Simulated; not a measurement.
Theory: DFT PBE, scalar-relativistic, plane waves, PAW. All cells share a 420 eV cutoff and Γ-centred k meshes spaced at most about 0.3 Å⁻¹ (about 0.25 or finer for metals, 2π included). No spin polarisation.

These are static total energies at zero pressure.

Problem. Order these relaxed structures of Bi₂TeO₂ by energy, lowest first, with the energy over the lowest of them.
A.

```
CELL_PARAMETERS angstrom
4.77523 0.00000 0.00000
0.00000 4.77523 0.00000
0.00000 0.00000 6.14549
ATOMIC_POSITIONS crystal
Bi 0.00000 0.00000 0.50000
Bi 0.50000 0.50000 0.00000
Te 0.50000 0.50000 0.50000
O 0.50000 0.00000 0.50000
O 0.00000 0.50000 0.50000
```

B.

```
CELL_PARAMETERS angstrom
3.35093 0.00000 0.00000
0.00000 3.35093 0.00000
0.00000 0.00000 10.47697
ATOMIC_POSITIONS crystal
Bi 0.00000 0.00000 0.96578
Bi 0.50000 0.50000 0.70196
Te 0.50000 0.50000 0.30360
O 0.50000 0.50000 0.47910
O 0.00000 0.00000 0.28853
```

Solution. B (0 meV/atom), A (265 meV/atom). Forms: B P4mm; A P4/mmm. Both come from invented guesses. The lowest form computed isn't among them: it has space group I4/mmm (No. 139), 20.9 Å³/atom, is reached from a Materials Project cell (its symmetry changed) and lies 0.64 eV/atom below the best shown.

No dispersion correction is applied, so the spacing and binding between layers, chains or molecules are poorly described (P4mm), and this can change margins and order among such cells. These runs have no spin–orbit coupling, which can matter for Bi and Te. Cells relaxed within their symmetry can be saddle points. Some structure types and database cells were kept out of the candidates from the start, so a known form may be missing.
